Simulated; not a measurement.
# SrSO4: what symmetry allows forces and stress to be

```xyz
6
Lattice="0.0000 3.6189 3.7272 3.6189 0.0000 3.7272 3.6189 3.6189 0.0000" Properties=species:S:1:pos:R:3 pbc="T T T"
Sr    3.6189    3.6189    3.7272
S     0.0000    0.0000    0.0000
O     6.4455    6.4528    6.4980
O     6.4528    4.4112    4.6837
O     4.4038    6.4455    4.6837
O     4.4112    4.4038    6.4980
```

Method: DFT PBE, scalar-relativistic, plane waves, PAW.

Cutoff 420 eV; k points 6×6×6 on the computed 6-atom cell (Γ-centred); Gaussian smearing, width 0.02 eV; no spin polarisation.

This distorted cell has space group I-4, with 4 operations.

Problem. Without a calculation: in which directions can each atom feel a force?

Solution. A force must be left unchanged by every operation that keeps its atom in place, so it lies in the space that those operations leave fixed. Atoms that the group maps onto each other feel forces of one size.
```
atom site symmetry operations at the site equivalent to atom allowed force (Cartesian)
 Sr1           -4..                       4                   1                       none
  S2           -4..                       4                   2                       none
  O3              1                       1                   3              any direction
  O4              1                       1                   3              any direction
  O5              1                       1                   3              any direction
  O6              1                       1                   3              any direction
```

That leaves 3 independent force components of 18. A relaxation in this cell that keeps the symmetry moves the atoms in these directions alone.

Problem. And the stress tensor?

Solution. It must be invariant under the point group, which leaves 2 independent components: yz, xz, xy vanish; xx = yy.

Problem. Do the computed values obey this?

Solution. Yes. Forces (eV/Å):
```
Sr1  0.000  0.000  0.000
S2   0.000  0.000  0.000
O3  -1.904 -1.869  0.269
O4  -1.869  1.904 -0.269
O5   1.869 -1.904 -0.269
O6   1.904  1.869  0.269
```

Stress (GPa, compression positive, xx yy zz yz xz xy): 8.14 8.14 -4.88 0.00 0.00 0.00. The program imposes the same operations on density, forces and stress, so this confirms the analysis and is no independent test of the calculation.

Time and hardware: the PBE single point behind this (6 atoms in its input) took 7.2 s of wall time on one thread (processor not recorded). The program was a development build.
